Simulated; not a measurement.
## Pt: equation of state with r2SCAN

Pt:

```
Pt
1.0
     0.00000    1.96090    1.96090
     1.96090    0.00000    1.96090
     1.96090    1.96090    0.00000
Pt
1
Direct
  0.00000 0.00000 0.00000
```

```json
{
 "Program": "unnamed code",
 "Task": "equation of state",
 "Functional": "r2SCAN",
 "Potentials or basis": "all-electron LAPW, scalar-relativistic",
 "Basis error allowed": "0.001 eV/atom",
 "k mesh": "12 × 12 × 12",
 "Occupations": "fermi-dirac, width 0.05 eV",
 "Spin": "no spin polarisation"
}
```

| Item | Value |
| --- | --- |
| Equilibrium volume | 15.31 Å³/atom |
| Bulk modulus | 271 GPa |
| Pressure derivative of the bulk modulus | 5.4 |

Energy against volume, from the lowest point:
```
volume (Å³/atom)  energy (meV/atom)
          14.175              83.08
          14.477              42.57
          14.778              16.30
          15.080               2.60
          15.381               0.00
          15.683               7.16
          15.985              22.90
```

All runs of the series together: 73 s on 1 thread of Arm Neoverse V2, with other jobs on the host.

The run has no spin-orbit coupling, so splittings on Pt are missing. Zero-point motion and thermal expansion aren't in these numbers.
